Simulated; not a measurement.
# MnO: the effect of functional

The system is MnO.

```xyz
2
Lattice="0.0000 2.2239 2.2239 2.2239 0.0000 2.2239 2.2239 2.2239 0.0000" Properties=species:S:1:pos:R:3 pbc="T T T"
Mn    0.0000    0.0000    0.0000
O     2.2239    2.2239    2.2239
```

The cell is a database's computed one.

Alike in all runs:

- Program: an electronic-structure code
- Task: band structure
- Potentials or basis: all-electron LAPW, scalar-relativistic
- Cutoff: 324 eV (chosen from the basis error)
- Basis error allowed: 0.001 eV/atom
- k mesh: 10 × 10 × 10
- Occupations: fermi-dirac, width 0.05 eV
- Spin: collinear spin, ferromagnetic start
- Starting moments: [4.0, 0.0] μB

Task: One run gave: pressure 0.1 GPa; moment 5.00 μB. Which functional did it use?
A. r2SCAN
B. PBEsol
C. LDA

Result: A.

```tsv
functional	pressure (GPa)	moment (μB)
PBEsol	-7.1	4.77
LDA	-16.6	4.60
r2SCAN	0.1	5.00
```

Caveats: a cell with one magnetic atom can't hold antiferromagnetic order, which such compounds often take.

Runs at the PBE level aren't shown here.

Wall-clock times with 2 atoms in the input: LDA band structure, 13 s; PBEsol band structure, 13 s; r2SCAN band structure, 23 s. They ran on 2 threads of Arm Neoverse V2. The times give a sense of scale, and aren't a controlled comparison. The hosts were shared, and the program was a development build.
